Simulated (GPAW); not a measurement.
Crystal: CaS (Oldhamite).

```
Ca S
1.0
     0.00000    2.84300    2.84300
     2.84300    0.00000    2.84300
     2.84300    2.84300    0.00000
Ca S
1 1
Direct
  0.00000 0.00000 0.00000
  0.50000 0.50000 0.50000
```

Base run:

| Property | Result |
| --- | --- |
| Program | GPAW 26.7.0 |
| Functional | LDA |
| Potentials or basis | the program's PAW data sets (release 1.2.1) made for this functional |
| Cutoff | 600 eV |
| Basis | pw |
| k mesh | 8 × 8 × 8 |
| Occupations | gaussian, width 0.02 eV |
| Spin | no spin polarisation |

Its results: band gap on the k mesh 2.16 eV, indirect (least direct gap 2.99 eV); pressure -3.6 GPa.

The run is repeated on the same cell with these changes: functional from LDA to RPBE. What comes out?

Band gap on the k mesh 2.50 eV, indirect (least direct gap 3.30 eV); pressure 3.3 GPa.

RPBE binds less tightly than LDA, so the same cell stands under more pressure.

A k mesh can miss the band edges.

Wall times with 2 atoms in the input: RPBE single point, 20 s; LDA single point, 21 s. They ran on one thread of AMD EPYC 7R43 (Zen 3). Each time covers all that its run computed. The hosts were shared, so the times are rough.
